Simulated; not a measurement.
Input for the program (plane-wave DFT, PAW):

```yaml
crystal:
  lattice:
    - [2.5267639357, 1.4588278385, 3.5765786744]
    - [-2.5267639357, 1.4588278385, 3.5765786744]
    - [0.0, -2.9176556769, 3.5765786744]
  atoms:
    - { symbol: H, position: [0.655713582, 0.291744436, 0.291744436] }
    - { symbol: H, position: [0.291744436, 0.655713582, 0.291744436] }
    - { symbol: H, position: [0.291744436, 0.291744436, 0.655713582] }
    - { symbol: Cl, position: [0.0179111317, 0.0179111317, 0.0179111317] }
    - { symbol: O, position: [0.4468874143, 0.4468874143, 0.4468874143] }
basis:
  ecutwfc: 420
kpoints:
  mp_grid: { grid: [6, 6, 6] }
hamiltonian:
  xc: pbe
scf:
  occupations: { method: gaussian, width: 0.02 }
output:
  forces: true
  stress: true
  eigenvalues: true
```

It can be run as
```bash
dft run input.yaml --threads 1 --pin off --backend cpu --events-out ev --progress --plain --runs-dir out  # memory cap (--max-ram) not shown
```

Level of theory: DFT PBE, scalar-relativistic, plane waves, PAW.

Part of what the program printed, abridged:

```
Pseudopotentials: kind: paw
Pseudopotential: H, paw, valence charge 1, recommended cutoff 420 eV (normal)
Pseudopotential: Cl, paw, valence charge 7, recommended cutoff 420 eV (normal)
Pseudopotential: O, paw, valence charge 6, recommended cutoff 420 eV (normal)
Functional definition: PBE
Crystal: 5 atoms, lattice volume = 79.102 Å³
Basis set: ecut = 420 eV, 1565 PW (Γ), exchange–correlation on 64×64×64 points (8 copies of the dense FFT grid, shifted against one another)
Bands: 13, of which v1, the nominal top of the filled ones, is band 8 counted from 1 (7 counted from 0)
Symmetry: 6 space group operations
Space group: R3m (ITA 160), of the structure as read, at distance tolerance 4.3e-5 Å
k-points: 32 of 216 (time reversal used)
Initial density: superposition of atomic densities (neutral atoms: chi_scale 0, normalization atom), corrected by the library's trained network
Initial wavefunctions: pseudopotential atomic-orbital guess
Functional: x = pbe(κ = 0.804, μ = 0.21951497), c = pbe(β = 0.06672455)
SCF iter   1: F=—  HF=-1696.113192 eV  |F-HF|=—  |Δ(HF+E_count)|=         —  Δρ=3.72e-3  dr2=1.88e-2  ethr=1.77e-3  ⟨swp⟩=5.9  Hψ=2693  notcnv=0
SCF iter   2: F=—  HF=-1696.110033 eV  |F-HF|=—  |Δ(HF+E_count)|=   3.16e-3  Δρ=3.83e-3  dr2=8.38e-3  ethr=1.17e-4  ⟨swp⟩=3.6  Hψ=1106  notcnv=0  defer=32
SCF iter   3: F=—  HF=-1696.108144 eV  |F-HF|=—  |Δ(HF+E_count)|=   1.89e-3  Δρ=8.51e-4  dr2=4.32e-4  ethr=5.24e-5  ⟨swp⟩=2.1  Hψ=695  notcnv=0
automatic band count: iteration 3 solves 12 bands in place of 13: the levels show a gap, and the empty bands left out lie too high to hold charge; the band table lists the bands solved (type scf.n_extra_bands for more)
SCF iter   4: F=—  HF=-1696.108272 eV  |F-HF|=—  |Δ(HF+E_count)|=   1.29e-4  Δρ=2.47e-4  dr2=3.29e-5  ethr=2.70e-6  ⟨swp⟩=2.4  Hψ=738  notcnv=0
SCF iter   5: F=—  HF=-1696.108275 eV  |F-HF|=—  |Δ(HF+E_count)|=   3.15e-6  Δρ=5.20e-5  dr2=9.92e-7  ethr=2.06e-7  ⟨swp⟩=2.0  Hψ=575  notcnv=0
SCF iter   6: F=-1696.108277 eV  HF=-1696.108277 eV  |F-HF|=4.85e-8  |Δ(HF+E_count)|=   1.85e-6  Δρ=1.06e-5  dr2=6.37e-8  ethr=6.25e-10  ⟨swp⟩=6.3  Hψ=1981  notcnv=0
SCF 1 converged in 6 iterations: F = -1696.108277 eV  dr2 = 6.37e-8
SCF converged after 6 iterations
Free energy (F): -1696.108277 eV
Harris-Foulkes:  -1696.108277 eV  (|F-HF|=4.85e-8)
Internal energy: -1696.108277 eV  (E = F + TS)
E sigma→0 (E₀):  -1696.108277 eV
Fermi energy:    -0.239190 eV
--- Per-component energies (eV) ---
  E_band       = -138.638693
  E_kinetic    = 368.056454
  E_local      = -981.934159  (includes V_loc(G=0)·N_el)
  E_nonlocal   = 80.232428
  E_hartree    = 337.666085
  E_xc         = -204.280347
  E_vxc        = -246.257273  (∫ρ·V_xc dr)
  E_paw        = -818.577850  (= ΣΔE_a)
  E_vpaw       = -34.067628  (= ΣTr[D̂ρ^β])
  E_aug_tail   = -0.000234  (compensation charges beyond the density's cutoff)
  E_ewald      = -477.270654
  E_smearing   =  0.000000  (= −TS)
--- Forces (eV/Å), atoms counted from 1 ---
  atom   1  H     -1.68474477    -0.97268784     0.48322302
  atom   2  H      1.68474477    -0.97268784     0.48322302
  atom   3  H      0.00000000     1.94537569     0.48322302
  atom   4  Cl     0.00000000     0.00000000     0.40222723
  atom   5  O      0.00000000     0.00000000    -1.85199508
--- Stress (GPa, compression-positive) ---
      -10.022852       0.000000       0.000000
        0.000000     -10.022852       0.000000
        0.000000       0.000000      -1.934034
  P = ⅓ Tr σ = -7.3266 GPa (-73.266 kbar)
--- Band table (eV; the first three rows and the last of 32) ---
  k-point 0: bands = ["-21.7595", "-14.9517", "-9.0843", "-9.0843", "-4.8998", "-3.1082", "-3.1082", "-2.7273", "2.2450", "6.9260", "6.9260", "7.3202"]
  k-point 1: bands = ["-21.7535", "-14.9807", "-9.0886", "-9.0055", "-4.9558", "-3.2774", "-3.1036", "-2.7308", "2.7300", "6.6696", "6.8109", "7.1629"]
  k-point 2: bands = ["-21.7413", "-15.0378", "-9.0971", "-8.8410", "-5.0893", "-3.5603", "-3.0953", "-2.7276", "3.8691", "6.2112", "6.6760", "6.8872"]
  k-point 31: bands = ["-21.7446", "-14.9122", "-9.0959", "-9.0959", "-5.0502", "-3.3306", "-3.3027", "-3.3027", "4.1063", "6.7863", "6.7863", "6.8755"]
```

The run converged.

The cell holds layers, and where no dispersion correction was added their binding is poorly described.

The PBE single point behind this (5 atoms in its input) needed 4.1 s of wall time on one thread (processor not recorded). The program was a development build.
